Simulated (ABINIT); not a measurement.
CsAu:

```
Au Cs
1.0
     4.25800    0.00000    0.00000
     0.00000    4.25800    0.00000
     0.00000    0.00000    4.25800
Au Cs
1 1
Direct
  0.00000 0.00000 0.00000
  0.50000 0.50000 0.50000
```

Base run:

```yaml
Program: ABINIT 10.8.3 (patched build)
Functional: PBEsol
Potentials_or_basis: PseudoDojo NC SR PBEsol v0.4.1 standard
Cutoff: 1034 eV
k_mesh: 6 × 6 × 6
Occupations: fermi-dirac, width 0.05 eV
Spin: no spin polarisation
```

Its results: band gap on the k mesh 0.90 eV, indirect (least direct gap 1.54 eV); pressure -0.9 GPa.

**Question.** The run is repeated on the same cell with these changes: functional from PBEsol to r2SCAN; potentials or basis from PseudoDojo NC SR PBEsol v0.4.1 standard to JTH PAW PBE v2.0; cutoff from 1034 eV to 653 eV; valence electrons from 28 to 20. What comes out?

**Answer.** Band gap on the k mesh 1.28 eV, indirect (least direct gap 1.83 eV); pressure 0.1 GPa.

Caveats: spin-orbit coupling is left out, which moves the levels of the heavy elements; the PAW data sets were made with another functional, which shifts forces and pressure a little (some runs).

Wall time of the runs with 2 atoms in the input: PBEsol single point, 62 s; r2SCAN band structure, 3.2 min. They ran on 4 MPI ranks of AMD EPYC 7571. Launch command: `mpirun --bind-to none -np 4 abinit run.abi > log 2>&1`. This isn't a like-for-like benchmark. The hosts were shared, so the times are rough.
